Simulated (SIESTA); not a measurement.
LuN:

```
Lu N
1.0
     0.00000    2.38300    2.38300
     2.38300    0.00000    2.38300
     2.38300    2.38300    0.00000
Lu N
1 1
Direct
  0.00000 0.00000 0.00000
  0.50000 0.50000 0.50000
```

Base run:

* Program: SIESTA 5.4.2
* Functional: BLYP
* Potentials or basis: PseudoDojo 0.4 standard (PBE files)
* Basis: DZP (energy shift 0.003 Ry; two zetas on semicore shells)
* Grid cutoff: 800 Ry
* Energy shift: 0.003 Ry
* k mesh: 10 × 10 × 10
* Occupations: fermi-dirac, width 0.05 eV
* Spin: no spin polarisation

Its results: band gap on the k mesh none (metal or under the smearing width); pressure 4.6 GPa.

Problem. The run is repeated on the same cell with these changes: functional from BLYP to AM05; potentials or basis from PseudoDojo 0.4 standard (PBE files) to PseudoDojo 0.4 standard (PBEsol files). What comes out?

Solution. Band gap on the k mesh none (metal or under the smearing width); pressure -7.2 GPa.

Caveats: the potentials were made for another functional, which shifts forces and pressure; spin-orbit coupling is left out, which moves the levels of the heavy elements; the basis of atomic orbitals isn't converged, which shifts pressures, moduli and gaps.

Wall times with 2 atoms in the input: AM05 band structure, 1.7 min; BLYP band structure, 1.9 min. They ran on one thread of Intel Xeon Platinum 8488C (Sapphire Rapids). Launch command of the longer: `siesta LuN.fdf > LuN.out 2>&1`. Each time covers all that its run computed. The hosts were shared, so the times are rough.
